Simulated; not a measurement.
CsGeBr3 (Pm-3m)

Theory: DFT PBE, scalar-relativistic, plane waves, PAW.

Settings: cutoff 420 eV, Γ-centred mesh 6×6×6 on the computed 5-atom cell, Gaussian smearing of 0.02 eV; no spin polarisation.

The structure is relaxed at this level of theory with its symmetry kept. Whether it is the stable form of this composition wasn't checked.

```cif
data_structure
_symmetry_space_group_name_H-M 'Pm-3m'
_symmetry_Int_Tables_number 221
_cell_length_a 5.6076
_cell_length_b 5.6076
_cell_length_c 5.6076
_cell_angle_alpha 90.000
_cell_angle_beta 90.000
_cell_angle_gamma 90.000
_cell_volume 176.33
loop_
_atom_site_label
_atom_site_type_symbol
_atom_site_symmetry_multiplicity
_atom_site_Wyckoff_symbol
_atom_site_fract_x
_atom_site_fract_y
_atom_site_fract_z
_atom_site_occupancy
Cs1 Cs 1 a 0.00000 0.00000 0.00000 1
Ge1 Ge 1 b 0.50000 0.50000 0.50000 1
Br1 Br 3 c 0.50000 0.50000 0.00000 1
```

| Quantity | Value |
| --- | --- |
| Space group | Pm-3m (No. 221) |
| Volume per atom | 35.27 Å³ |
| Formation energy from the elements' standard states (Br, Hg as crystals; uncorrected) | -1.122 eV/atom |
| Kohn–Sham band gap | 0.75 eV, direct at R |
| Löwdin character of the top 1 eV of the valence band | Br 4p 60 %, Ge 4s 25 %, Ge 4p 12 % |
| Löwdin character of the lowest 1 eV of the conduction band | Ge 4p 76 %, Br 4p 11 %, Br 4s 8 % |
| Electron masses at the edge by Cartesian direction of the standard setting (m_e; degenerate bands sorted by energy; no spin-orbit coupling) | x: 0.83, 0.83, 0.054; y: 0.83, 0.83, 0.054; z: 0.83, 0.83, 0.054 |
| Hole masses at the edge by Cartesian direction of the standard setting (m_e; degenerate bands sorted by energy; no spin-orbit coupling) | x: 0.081; y: 0.081; z: 0.081 |
| Bulk modulus | 22.6 GPa |
| Its pressure derivative | 4.5 |
| Electronic dielectric constant xx, yy, zz of the standard setting (independent particles) | 7.5, 7.5, 7.5 |
| Bader charges (e) | Cs (1 in the cell) 0.86, Ge (1 in the cell) 0.96, Br (3 in the cell) -0.61 |

Spin-orbit coupling is left out, which matters for the bands of heavy elements.

Symmetry holds off the tilts and polar distortions that many cubic perovskites undergo.

Cost: 14 of the runs behind this took 1.4 to 53 s of wall time each (median 4.6 s), on one thread of Arm Neoverse V2 or Intel Xeon Platinum 8488C (Sapphire Rapids), where recorded. Of these: PBE single point (8 runs), 3.8 to 42 s each; PBE cell relaxation, 31 s. Launch command of the longest: `dft run input.yaml --threads 1 --pin off --max-ram 2560MiB --backend cpu --events-out ev --progress --plain --runs-dir out`. Each time covers all that its run computed. Some hosts were shared, and the program was a development build.
